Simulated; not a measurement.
All numbers below come from DFT PBE, scalar-relativistic, plane waves, PAW.

Structure of VP$_{2}$:

```
CELL_PARAMETERS angstrom
4.22805 -1.55329 0.00593
4.22805 1.55329 0.00593
-3.50604 0.00000 6.25624
ATOMIC_POSITIONS crystal
V 0.15633 0.15633 0.69797
V 0.84367 0.84367 0.30203
P 0.85745 0.85745 0.97016
P 0.14255 0.14255 0.02984
P 0.60033 0.60033 0.40098
P 0.39967 0.39967 0.59902
```

Settings: cutoff 420 eV, Γ-centred mesh 12×12×6 on the computed 6-atom cell, Gaussian smearing of 0.10 eV; no spin polarisation.

Levels along Γ–C | C2–Y2–Γ–M2–D | D2–A–Γ | L2–Γ–V2, in eV from the Fermi level, sorted by energy at each point. Points in fractions of the primitive reciprocal vectors: Γ (0.000 0.000 0.000), C (-0.294 0.294 0.000), C2 (-0.706 -0.294 0.000), Y2 (-0.500 -0.500 0.000), M2 (-0.500 -0.500 0.500), D (-0.731 -0.269 0.500), D2 (-0.269 0.269 0.500), A (0.000 0.000 0.500), L2 (-0.500 0.000 0.500), V2 (-0.500 0.000 0.000).
```tsv
point	k (1/Å, with 2π)	band 20	band 21	band 22	band 23	band 24	band 25	band 26
Γ	0.000	-1.72	-0.95	-0.92	-0.83	0.43	1.33	2.13
-	0.170	-1.82	-1.21	-1.04	-0.83	0.49	1.50	1.80
-	0.340	-1.96	-1.42	-1.38	-0.91	0.65	1.36	1.61
-	0.510	-2.14	-1.69	-1.52	-1.05	0.81	1.23	1.51
-	0.680	-2.20	-1.83	-1.72	-1.18	0.94	1.32	1.57
-	0.850	-2.10	-1.96	-1.87	-1.28	1.01	1.43	1.56
-	1.020	-2.12	-1.90	-1.82	-1.31	0.89	1.30	1.44
C	1.190	-2.03	-1.70	-1.54	-1.15	0.69	1.16	1.34
C2	1.190	-2.03	-1.70	-1.54	-1.15	0.69	1.16	1.34
-	1.309	-1.69	-1.56	-1.22	-0.99	0.58	1.17	1.19
-	1.428	-1.40	-1.33	-0.94	-0.81	0.53	0.97	1.23
-	1.547	-1.24	-1.07	-0.73	-0.56	0.48	0.71	1.40
-	1.666	-1.08	-0.81	-0.57	-0.26	0.30	0.53	1.69
-	1.785	-0.95	-0.48	-0.39	-0.03	0.03	0.46	1.96
-	1.904	-0.90	-0.56	-0.21	-0.07	0.23	0.40	2.06
Y2	2.022	-1.02	-0.78	-0.10	0.03	0.30	0.37	2.07
-	2.144	-1.09	-0.88	-0.20	-0.10	0.38	0.47	2.02
-	2.266	-1.22	-1.08	-0.45	-0.38	0.54	0.70	1.80
-	2.387	-1.33	-1.19	-0.73	-0.67	0.58	1.11	1.76
-	2.509	-1.37	-1.17	-0.97	-0.80	0.58	1.58	1.63
-	2.631	-1.44	-1.07	-1.03	-0.82	0.53	1.46	2.02
-	2.752	-1.59	-1.00	-0.95	-0.82	0.46	1.36	2.17
Γ	2.874	-1.72	-0.95	-0.92	-0.83	0.43	1.33	2.13
-	2.981	-1.70	-0.93	-0.93	-0.85	0.43	1.37	2.14
-	3.087	-1.61	-0.96	-0.89	-0.86	0.45	1.48	2.18
-	3.194	-1.47	-0.99	-0.93	-0.73	0.47	1.58	2.18
-	3.301	-1.40	-1.01	-0.94	-0.55	0.48	1.63	1.96
-	3.408	-1.35	-1.01	-0.85	-0.32	0.45	1.63	1.78
-	3.515	-1.15	-0.88	-0.66	-0.08	0.36	1.62	1.70
M2	3.622	-1.14	-0.82	-0.54	0.08	0.25	1.62	1.64
-	3.755	-1.11	-0.87	-0.48	0.02	0.09	1.50	1.64
-	3.889	-1.27	-0.92	-0.52	-0.14	-0.05	1.41	1.69
-	4.022	-1.35	-0.95	-0.85	-0.34	0.13	1.38	1.73
-	4.156	-1.46	-1.22	-1.04	-0.53	0.38	1.39	1.79
-	4.290	-1.81	-1.55	-1.23	-0.69	0.58	1.46	1.57
-	4.423	-2.03	-1.98	-1.51	-0.84	0.65	1.51	1.59
D	4.557	-2.47	-2.04	-1.76	-1.05	0.59	1.57	1.57
D2	4.557	-2.47	-2.04	-1.76	-1.05	0.59	1.57	1.57
-	4.712	-2.57	-2.05	-1.76	-1.34	0.43	1.52	1.62
-	4.868	-2.23	-2.07	-1.66	-1.50	0.24	1.59	1.60
-	5.023	-2.19	-1.87	-1.80	-1.28	0.12	1.39	1.58
-	5.178	-1.98	-1.71	-1.67	-1.11	0.08	1.24	1.67
-	5.334	-1.82	-1.66	-1.02	-0.95	0.02	1.30	1.89
-	5.489	-1.76	-1.58	-0.82	-0.31	-0.13	1.52	2.12
A	5.644	-1.65	-1.15	-0.77	-0.27	-0.04	1.66	2.17
-	5.716	-1.63	-1.12	-0.78	-0.42	0.12	1.63	2.05
-	5.788	-1.59	-1.07	-0.80	-0.63	0.33	1.59	1.89
-	5.859	-1.54	-1.00	-0.82	-0.81	0.48	1.59	1.72
-	5.931	-1.52	-0.94	-0.93	-0.84	0.53	1.57	1.69
-	6.003	-1.56	-0.97	-0.91	-0.85	0.50	1.44	1.86
-	6.074	-1.64	-0.96	-0.92	-0.84	0.45	1.36	2.04
Γ	6.146	-1.72	-0.95	-0.92	-0.83	0.43	1.33	2.13
L2	6.146	-2.15	-1.91	-1.65	-0.67	0.36	1.09	1.88
-	6.306	-2.23	-1.85	-1.67	-0.84	0.39	1.04	1.80
-	6.465	-2.28	-1.81	-1.70	-1.09	0.47	1.04	1.76
-	6.625	-2.19	-1.91	-1.48	-1.15	0.54	1.07	1.77
-	6.784	-2.03	-1.72	-1.23	-1.14	0.57	1.10	1.80
-	6.944	-1.88	-1.35	-1.12	-0.99	0.55	1.32	1.78
-	7.103	-1.78	-1.12	-1.00	-0.85	0.47	1.48	1.83
Γ	7.263	-1.72	-0.95	-0.92	-0.83	0.43	1.33	2.13
-	7.420	-1.76	-1.16	-1.00	-0.83	0.48	1.47	1.89
-	7.576	-1.86	-1.38	-1.18	-0.88	0.60	1.37	1.76
-	7.733	-2.00	-1.57	-1.34	-0.99	0.73	1.04	1.77
-	7.890	-2.00	-1.73	-1.55	-1.11	0.88	1.05	1.79
-	8.046	-1.86	-1.78	-1.60	-1.22	1.01	1.30	1.84
-	8.203	-2.03	-1.85	-1.35	-1.10	1.10	1.63	1.96
V2	8.360	-2.07	-1.86	-1.36	-0.93	1.16	1.83	2.03
```

The PBE single point behind this (6 atoms in its input) took 3 min (wall time) on one thread (processor not recorded). The program was a development build.
